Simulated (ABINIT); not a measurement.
# CuO (Cc) in ABINIT: convergence with k mesh

Aim: find how far k mesh must go before the results for CuO settle, at RPBE. This setting moves, with any that are tied to it; all else stays.

Program: ABINIT 10.8.3 (patched build). These are calculated values, not measurements. Logs are shortened: lines on timing, memory, paths and dates and some standing lists are left out, and cuts for length are marked. The log counts tension as positive stress, the text compression.

## (1) The crystal as given

The structure is monoclinic, space group Cc (No. 9). Conventional cell: a = 4.689 Å, b = 3.427 Å, c = 5.132 Å, α = 90.00°, β = 99.65°, γ = 90.00°. Cu (site symmetry 1) is surrounded by 4 O at 1.91 to 2.02 Å. O (site symmetry 1) has 4 Cu at 1.91 to 2.02 Å as nearest neighbours.

## (2) With k mesh 1 × 1 × 1

The input, run.abi:

```
# Pseudopotentials
pp_dirpath "./"
pseudos "Cu.upf, O.upf"

# Structure
acell 3*1.0
rprim
     4.4307459046    -3.2378564018     0.0000000000
     4.4307459046     3.2378564018     0.0000000000
    -1.6262036465     0.0000000000     9.5609549613
ntypat 2
znucl 29 8
natom 4
typat 1 1 2 2
xred
     0.0032000000     0.4968000000     0.0000000000
     0.4968000000     0.0032000000     0.5000000000
     0.5714000000     0.4056000000     0.2537000000
     0.4056000000     0.5714000000     0.7537000000
chkprim 0
chksymtnons 0
tolsym 1.0e-6

# Plane-wave basis
ecut 46.0

# k points
kptopt 1
ngkpt 1 1 1
nshiftk 1
shiftk 0.0 0.0 0.0

# Exchange and correlation
ixc 15

# Bands and occupations
nband 30
occopt 7
tsmear 0.00183747

# SCF cycle
nstep 100
tolvrs 1.0e-10

# Output
iomode 3
prtwf 0
prtden 0
prteig 0
prtebands 0
```

Potentials or basis: PseudoDojo NC SR PBE v0.5 standard.

The run is started by

```console
> abinit run.abi > log 2>&1
```

It took 4.6 s on 1 thread of Arm Neoverse V2, shared host; peak memory 0.07 GiB.

Results (log left out):

```yaml
Free_energy: -11216.5852 eV
Pressure: 10.4 GPa
Largest_force: 1.629 eV/Å
Band_gap_on_the_k_mesh: 0.25 eV, direct
Valence_electrons_inside_the_program's_atomic_spheres: Cu 17.28; O 6.35
```

## (3) With k mesh 2 × 2 × 1

run.abi, as its differences from that of step 2:

```diff
@@ -28,3 +28,3 @@
 kptopt 1
-ngkpt 1 1 1
+ngkpt 2 2 1
 nshiftk 1
```

Potentials or basis: PseudoDojo NC SR PBE v0.5 standard.

The run is started by

```console
> mpirun --bind-to none -np 3 abinit run.abi > log 2>&1
```

Wall time 4.8 s (3 MPI ranks of Arm Neoverse V2, shared host); peak memory 0.21 GiB.

The run converged. Its results:

```yaml
Free_energy: -11219.3895 eV
Pressure: 15.4 GPa
Largest_force: 0.599 eV/Å
Valence_electrons_inside_the_program's_atomic_spheres: Cu 17.31; O 6.25
```

## (4) With k mesh 3 × 3 × 1

run.abi, as its differences from that of step 3:

```diff
@@ -28,3 +28,3 @@
 kptopt 1
-ngkpt 2 2 1
+ngkpt 3 3 1
 nshiftk 1
```

The run is started by

```console
> mpirun --bind-to none -np 4 abinit run.abi > log 2>&1
```

Run time: 7.3 s. Hardware: 4 MPI ranks of Arm Neoverse V2, shared host; peak memory 0.28 GiB.

It converged, with:

```
Free energy                                           : -11220.2317 eV
Pressure                                              : 11.4 GPa
Largest force                                         : 0.689 eV/Å
Band gap on the k mesh                                : 0.17 eV, indirect (least direct gap 0.48 eV)
Valence electrons inside the program's atomic spheres : Cu 17.30; O 6.23
```

## (5) With k mesh 4 × 4 × 2

run.abi, as its differences from that of step 4:

```diff
@@ -28,3 +28,3 @@
 kptopt 1
-ngkpt 3 3 1
+ngkpt 4 4 2
 nshiftk 1
```

The run is started by

```console
> mpirun --bind-to none -np 4 abinit run.abi > log 2>&1
```

Wall time 21 s (4 MPI ranks of Arm Neoverse V2, shared host); peak memory 0.32 GiB.

The run converged. Its results:

- Free energy: -11220.4634 eV
- Pressure: 10.9 GPa
- Largest force: 0.796 eV/Å
- Band gap on the k mesh: none (metal or under the smearing width)
- Valence electrons inside the program's atomic spheres: Cu 17.30; O 6.22

## (6) With k mesh 5 × 5 × 3

run.abi, as its differences from that of step 5:

```diff
@@ -28,3 +28,3 @@
 kptopt 1
-ngkpt 4 4 2
+ngkpt 5 5 3
 nshiftk 1
```

Potentials or basis: PseudoDojo NC SR PBE v0.5 standard.

The run is started by

```console
> mpirun --bind-to none -np 4 abinit run.abi > log 2>&1
```

Wall time 34 s (4 MPI ranks of Arm Neoverse V2, shared host); peak memory 0.32 GiB.

It converged, with:

```
Free energy                                           : -11220.4259 eV
Pressure                                              : 11.1 GPa
Largest force                                         : 0.766 eV/Å
Band gap on the k mesh                                : none (metal or under the smearing width)
Valence electrons inside the program's atomic spheres : Cu 17.30; O 6.22
```

## (7) With k mesh 6 × 6 × 3

run.abi, as its differences from that of step 6:

```diff
@@ -28,3 +28,3 @@
 kptopt 1
-ngkpt 5 5 3
+ngkpt 6 6 3
 nshiftk 1
```

The run is started by

```console
> mpirun --bind-to none -np 4 abinit run.abi > log 2>&1
```

It took 50 s on 4 MPI ranks of Arm Neoverse V2, shared host; peak memory 0.36 GiB.

The run converged. Its results:

* Free energy: -11220.4138 eV
* Pressure: 11.1 GPa
* Largest force: 0.761 eV/Å
* Band gap on the k mesh: none (metal or under the smearing width)
* Valence electrons inside the program's atomic spheres: Cu 17.30; O 6.22

## (8) With k mesh 8 × 8 × 4

run.abi, as its differences from that of step 7:

```diff
@@ -28,3 +28,3 @@
 kptopt 1
-ngkpt 6 6 3
+ngkpt 8 8 4
 nshiftk 1
```

The run is started by

```console
> mpirun --bind-to none -np 4 abinit run.abi > log 2>&1
```

Run time: 1.8 min. Hardware: 4 MPI ranks of Arm Neoverse V2, shared host; peak memory 0.44 GiB.

It converged, with:

```
Free energy                                           : -11220.4336 eV
Pressure                                              : 11.1 GPa
Largest force                                         : 0.785 eV/Å
Band gap on the k mesh                                : none (metal or under the smearing width)
Valence electrons inside the program's atomic spheres : Cu 17.30; O 6.22
```

## (9) With k mesh 9 × 9 × 4

run.abi, as its differences from that of step 8:

```diff
@@ -28,3 +28,3 @@
 kptopt 1
-ngkpt 8 8 4
+ngkpt 9 9 4
 nshiftk 1
```

Potentials or basis: PseudoDojo NC SR PBE v0.5 standard.

The run is started by

```console
> mpirun --bind-to none -np 4 abinit run.abi > log 2>&1
```

run.abo:

```text
.Version 10.8.3 of ABINIT
 Symmetries : space group Cc (#  9); Bravais mC (1-face-center monocl.)
================================================================================
 Values of the parameters that define the memory need of the present run
     intxc =       0    ionmov =       0      iscf =       7    lmnmax =       6
     lnmax =       6     mgfft =      60  mpssoang =       3    mqgrid =    3001
     natom =       4  nloc_mem =       1    nspden =       1   nspinor =       1
    nsppol =       1      nsym =       2    n1xccc =    2501    ntypat =       2
    occopt =       7   xclevel =       2
       mpw =        4111          nfft =       77760          nkpt =          95
================================================================================
================================================================================

--------------------------------------------------------------------------------
------------- Echo of variables that govern the present computation ------------
--------------------------------------------------------------------------------
 -outvars: echo values of preprocessed input variables --------
            acell      1.0000000000E+00  1.0000000000E+00  1.0000000000E+00 Bohr
              amu      6.35460000E+01  1.59994000E+01
          chkprim           0
      chksymtnons           0
             ecut      4.60000000E+01 Hartree
                       outvar_i_n : Printing only first  50 k-points.
              ixc          15
                       outvar_i_n : Printing only first  50 k-points.
         kptrlatt        9    0    0      0    9    0      0    0    4
          kptrlen      3.87930711E+01
            natom           4
            nband          30
            ngfft          36      36      60
             nkpt          95
            nstep         100
             nsym           2
           ntypat           2
                       prtocc : prtvol=0, do not print more k-points.
           occopt           7
           prtden           0
        prtebands           0
           prteig           0
            prtwf           0
            rprim      4.4307459046E+00 -3.2378564018E+00  0.0000000000E+00
                       4.4307459046E+00  3.2378564018E+00  0.0000000000E+00
                      -1.6262036465E+00  0.0000000000E+00  9.5609549613E+00
          spgroup           9
           tolsym      1.00000000E-06
           tolvrs      1.00000000E-10
           tsmear      1.83747000E-03 Hartree
            typat      1  1  2  2
                       outvars : Printing only first  50 k-points.
           xangst      1.1723248792E+00  8.4573415058E-01  0.0000000000E+00
                       7.4204992450E-01 -8.4573415058E-01  2.5297197383E+00
                       2.0724013020E+00 -2.8408168996E-01  1.2835797952E+00
                       1.6421263472E+00  2.8408168996E-01  3.8132995335E+00
            xcart      2.2153729523E+00  1.5982059199E+00  0.0000000000E+00
                       1.4022711290E+00 -1.5982059199E+00  4.7804774807E+00
                       3.9162708837E+00 -5.3683659142E-01  2.4256142737E+00
                       3.1031690604E+00  5.3683659142E-01  7.2060917543E+00
             xred      3.2000000000E-03  4.9680000000E-01  0.0000000000E+00
                       4.9680000000E-01  3.2000000000E-03  5.0000000000E-01
                       5.7140000000E-01  4.0560000000E-01  2.5370000000E-01
                       4.0560000000E-01  5.7140000000E-01  7.5370000000E-01
            znucl       29.00000    8.00000

================================================================================

 chkinp: Checking input parameters for consistency.

================================================================================
== DATASET  1 ==================================================================

--- !DatasetInfo
iteration_state: {dtset: 1, }
[... 97 lines left out ...]
 Atom  Sphere_radius  Integrated_density
    1        2.00000         17.29717246
    2        2.00000         17.29717246
    3        2.00000          6.21828048
    4        2.00000          6.21828048
================================================================================

 ----iterations are completed or convergence reached----

 Mean square residual over all n,k,spin=   70.990E-10; max=  13.717E-06
 reduced coordinates (array xred) for    4 atoms
       0.003200000000      0.496800000000      0.000000000000
       0.496800000000      0.003200000000      0.500000000000
       0.571400000000      0.405600000000      0.253700000000
       0.405600000000      0.571400000000      0.753700000000
 rms dE/dt=  6.2503E-02; max dE/dt=  7.9164E-02; dE/dt below (all hartree)
    1       0.079163700287      0.032883745638     -0.068145591718
    2       0.032883745638      0.079163700287     -0.068145591718
    3      -0.040133844217     -0.071897222881      0.068319444429
    4      -0.071897222881     -0.040133844217      0.068319444429

 cartesian coordinates (angstrom) at end:
    1      1.17232487921274     0.84573415058266     0.00000000000000
    2      0.74204992449706    -0.84573415058266     2.52971973827878
    3      2.07240130195896    -0.28408168996476     1.28357979520265
    4      1.64212634724328     0.28408168996476     3.81329953348143

 cartesian forces (hartree/bohr) at end:
    1     -0.01264338543936     0.00714669659575     0.00498609174091
    2     -0.01264338543936    -0.00714669659575     0.00498609174091
    3      0.01264338543936     0.00490500113692    -0.00498609174091
    4      0.01264338543936    -0.00490500113692    -0.00498609174091
 frms,max,avg= 8.6078154E-03 1.2643385E-02  -9.242E-07  0.000E+00 -9.249E-06 h/b

 cartesian forces (eV/Angstrom) at end:
    1     -0.65014901963283     0.36749791482878     0.25639514611817
    2     -0.65014901963283    -0.36749791482878     0.25639514611817
    3      0.65014901963283     0.25222529960515    -0.25639514611817
    4      0.65014901963283    -0.25222529960515    -0.25639514611817
 frms,max,avg= 4.4263167E-01 6.5014902E-01  -4.752E-05  0.000E+00 -4.756E-04 e/A
 length scales=  1.000000000000  1.000000000000  1.000000000000 bohr
              =  0.529177210544  0.529177210544  0.529177210544 angstroms
 Fermi (or HOMO) energy (hartree) =   0.26336   Average Vxc (hartree)=  -0.44290
 Eigenvalues (hartree) for nkpt=  95  k points:
 kpt#   1, nband= 30, wtk=  0.00309, kpt=  0.0000  0.0000  0.0000 (reduced coord)
  -3.87088   -3.87085   -2.31239   -2.31239   -2.31120   -2.31089   -2.29566   -2.29564
  -0.46909   -0.42098   -0.03548    0.05921    0.07275    0.14079    0.14275    0.14395
   0.15462    0.16330    0.16493    0.17381    0.18113    0.18547    0.18840    0.20601
   0.27106    0.29631    0.32812    0.48781    0.56319    0.75742
      occupation numbers for kpt#   1
   2.00000    2.00000    2.00000    2.00000    2.00000    2.00000    2.00000    2.00000
   2.00000    2.00000    2.00000    2.00000    2.00000    2.00000    2.00000    2.00000
   2.00000    2.00000    2.00000    2.00000    2.00000    2.00000    2.00000    2.00000
   0.00000    0.00000    0.00000    0.00000    0.00000    0.00000
 prteigrs : prtvol=0 or 1, do not print more k-points.

--- !EnergyTerms
iteration_state     : {dtset: 1, }
comment             : Components of total free energy in Hartree
kinetic             :  1.96834474203839E+02
hartree             :  1.36005239937861E+02
xc                  : -5.51302292459872E+01
Ewald energy        : -2.48309160632619E+02
psp_core            :  1.01544233606464E+01
local_psp           : -3.79616253371825E+02
non_local_psp       : -7.22818362695019E+01
internal            : -4.12343342017586E+02
'-kT*entropy'       : -8.02116412818774E-05
total_energy        : -4.12343422229227E+02
total_energy_eV     : -1.12204361282691E+04
band_energy         : -4.06370442720017E+01
...

 Cartesian components of stress tensor (hartree/bohr^3)
  sigma(1 1)= -3.76320071E-04  sigma(3 2)=  0.00000000E+00
  sigma(2 2)= -3.79050924E-04  sigma(3 1)=  7.08023150E-05
  sigma(3 3)= -3.72863154E-04  sigma(2 1)=  0.00000000E+00

-Cartesian components of stress tensor (GPa)         [Pressure=  1.1065E+01 GPa]
- sigma(1 1)= -1.10717187E+01  sigma(3 2)=  0.00000000E+00
- sigma(2 2)= -1.11520632E+01  sigma(3 1)=  2.08307602E+00
- sigma(3 3)= -1.09700127E+01  sigma(2 1)=  0.00000000E+00

== END DATASET(S) ==============================================================
================================================================================

 -outvars: echo values of variables after computation  --------
            acell      1.0000000000E+00  1.0000000000E+00  1.0000000000E+00 Bohr
           etotal     -4.1234342223E+02
            fcart     -1.2643385439E-02  7.1466965958E-03  4.9860917409E-03
                      -1.2643385439E-02 -7.1466965958E-03  4.9860917409E-03
                       1.2643385439E-02  4.9050011369E-03 -4.9860917409E-03
                       1.2643385439E-02 -4.9050011369E-03 -4.9860917409E-03
            rprim      4.4307459046E+00 -3.2378564018E+00  0.0000000000E+00
                       4.4307459046E+00  3.2378564018E+00  0.0000000000E+00
                      -1.6262036465E+00  0.0000000000E+00  9.5609549613E+00
           strten     -3.7632007108E-04 -3.7905092423E-04 -3.7286315395E-04
                       0.0000000000E+00  7.0802314989E-05  0.0000000000E+00
           xangst      1.1723248792E+00  8.4573415058E-01  0.0000000000E+00
                       7.4204992450E-01 -8.4573415058E-01  2.5297197383E+00
                       2.0724013020E+00 -2.8408168996E-01  1.2835797952E+00
                       1.6421263472E+00  2.8408168996E-01  3.8132995335E+00
             xred      3.2000000000E-03  4.9680000000E-01  0.0000000000E+00
                       4.9680000000E-01  3.2000000000E-03  5.0000000000E-01
                       5.7140000000E-01  4.0560000000E-01  2.5370000000E-01
                       4.0560000000E-01  5.7140000000E-01  7.5370000000E-01
 Calculation completed.
```

Wall time 2.2 min (4 MPI ranks of Arm Neoverse V2, shared host); peak memory 0.48 GiB.

Results:

| Item | Value |
| --- | --- |
| Free energy | -11220.4361 eV |
| Pressure | 11.1 GPa |
| Largest force | 0.790 eV/Å |
| Band gap on the k mesh | none (metal or under the smearing width) |
| Valence electrons inside the program's atomic spheres | Cu 17.30; O 6.22 |

## (10) Summary

| k mesh | energy less the tightest run, at zero smearing (meV/atom) | pressure (GPa) | largest force (eV/Å) | gap on the mesh (eV) | SCF cycles | CPU time (s) |
| --- | --- | --- | --- | --- | --- | --- |
| 1 × 1 × 1 | 962.48 | 10.43 | 1.629 | 0.253 | 15 | 4.6 |
| 2 × 2 × 1 | 263.40 | 15.39 | 0.599 | - | 15 | 14 |
| 3 × 3 × 1 | 50.93 | 11.42 | 0.689 | 0.167 | 14 | 29 |
| 4 × 4 × 2 | -6.48 | 10.90 | 0.796 | 0.000 | 14 | 83 |
| 5 × 5 × 3 | 2.89 | 11.09 | 0.766 | 0.000 | 14 | 140 |
| 6 × 6 × 3 | 5.71 | 11.14 | 0.761 | 0.000 | 14 | 200 |
| 8 × 8 × 4 | 0.69 | 11.09 | 0.785 | 0.000 | 14 | 430 |
| 9 × 9 × 4 | 0.00 | 11.06 | 0.790 | 0.000 | 14 | 530 |

Against the tightest run, the energy stays within 1 meV/atom from 8 × 8 × 4 on; the pressure stays within 0.1 GPa from 5 × 5 × 3 on; the gap on the mesh stays within 0.01 eV from 4 × 4 × 2 on. Not settled before the last step: the largest force (to 0.005 eV/Å). Meshes of other sizes hit other points, so gaps and Fermi surfaces needn't settle smoothly. The tightest run that finished is the yardstick and may itself not be fully converged.

Caveats: the potentials were made for another functional, which shifts forces and pressure; the run has no spin polarisation; semilocal functionals often make such compounds metallic where correlation or magnetic order opens a gap, which also shifts bond lengths.
